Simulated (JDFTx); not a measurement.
Input of a JDFTx 1.7.0 (patched build) run:

Contents of CrTe.in:

```
lattice \
    7.5229997021    -3.7614998511     0.0000000000 \
    0.0000000000     6.5151088548     0.0000000000 \
    0.0000000000     0.0000000000    11.7370889601
coords-type Lattice
ion Te     0.6666666667     0.3333333333     0.7500000000 1
ion Te     0.3333333333     0.6666666667     0.2500000000 1
ion Cr     0.0000000000     0.0000000000     0.5000000000 1
ion Cr     0.0000000000     0.0000000000     0.0000000000 1

ion-species pseudo/Te.upf
ion-species pseudo/Cr.upf
elec-cutoff 47 376
elec-ex-corr gga-PBEsol
kpoint-folding 8 8 5
elec-smearing Fermi 0.0018374661
elec-n-bands 42
spintype z-spin
initial-magnetic-moments Cr 3 3
elec-initial-magnetization 6 no
electronic-SCF nIterations 100 energyDiffThreshold 1e-09
electronic-minimize nIterations 30 energyDiffThreshold 1e-7
converge-empty-states yes
forces-output-coords Cartesian

dump-name run.$VAR
dump End Ecomponents EigStats BandEigs Kpoints Forces Stress
```

Potentials or basis: PseudoDojo-SR-PBEsol-0.4.1-standard with smoothed tails.

Command:

```sh
$ jdftx -c 1 -i CrTe.in -o CrTe.out
```

Q: Estimate the band gap on the k mesh.

A: None (metal or under the smearing width).

Q: Estimate the absolute moment.

A: 7.78 μB per cell.

Q: Estimate the site moments.

A: Te -0.14; Cr +3.76 μB.

Q: Estimate the Loewdin charges.

A: Te -0.21; Cr +0.35 e.

Stress tensor (GPa, compression positive):
```
 2.10  0.00  0.00
 0.00  2.10  0.00
 0.00  0.00 -0.28
```

 The run has no spin-orbit coupling, so splittings on Te are missing.

Run time: the PBEsol single point behind this (4 atoms in its input) took 22 min of wall time on one thread of Arm Neoverse V2. The host was shared with other jobs.
